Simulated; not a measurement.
## HfAu2: the effect of target pressure

Crystal: HfAu2.

```xyz
3
Lattice="-1.7729 1.7729 4.3563 1.7729 -1.7729 4.3563 1.7729 1.7729 -4.3563" Properties=species:S:1:pos:R:3 pbc="T T T"
Au    0.0000    0.0000    2.8982
Au    0.0000    0.0000    5.8144
Hf    0.0000    0.0000    0.0000
```

The cell comes from a database or a generator and needn't be the stable form of this composition.

Alike in all runs:

```yaml
Program: an electronic-structure code
Task: relaxation of cell and atoms
Functional: PBE
Potentials_or_basis: built-in PAW
Cutoff: "420 eV (not typed: the program's choice for these potentials)"
k_mesh: 11 × 11 × 11
Occupations: fermi-dirac, width 0.05 eV
Spin: no spin polarisation
```

Each run relaxes the cell or the atoms first.

```tsv
target pressure	relaxed volume (Å³/atom)
0 GPa	?
2 GPa	18.52
5 GPa	18.19
10 GPa	17.72
20 GPa	16.94
30 GPa	16.32
```

Question: What does the run with target pressure 0 GPa give?

Answer: Relaxed volume 18.75 Å³/atom.

Worked out: In Murnaghan's law V^(-B') rises as a straight line in P. The other rows fit best with B' = 4.6, V0 = 18.75 Å³/atom and B0 = 154 GPa, which gives 18.75 Å³/atom at 0 GPa, against the run's 18.75.

Caveats: the plane-wave basis is chosen anew once the cell has moved, so the energies of steps on either side of that aren't comparable.

Cost: 6 timed runs behind this (PBE cell relaxation; inputs of 3 atoms) took 69 to 96 s of wall time each (median 85 s), on 2 threads of Arm Neoverse N1. Launch command: `dft run input.yaml --threads 2 --pin off --max-ram 5632MiB --backend cpu --events-out ev --progress --plain --runs-dir out`. The hosts were shared with other jobs. The program was a development build.
